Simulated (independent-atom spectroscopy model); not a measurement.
# Electron backscattering and penetration of BaMo₆S₈

Material: BaMo₆S₈, density 5.495 g/cm³ (from a cell in the Crystallography Open Database). Monte Carlo simulation with 6000 electron tracks, free-atom Dirac elastic cross sections and the Joy-Luo stopping power; no straggling, secondaries or channelling.

Beam tilt 70° from the normal.

```
beam (keV)  backscatter coefficient  mean exit energy / beam energy  depth holding 99 % of tracks (nm)  median deposition depth (nm)  radius holding 90 % of exits (nm)
         3                     0.57                            0.78                                 72                            16                                 46
        10                     0.59                            0.82                                470                           120                                280
        25                     0.61                            0.83                               2100                           540                               1200
```

Run: 0.96 s of CPU time on 1 thread of Intel(R) Xeon(R) Processor @ 2.60GHz (shared host), peak memory 0.87 GiB.
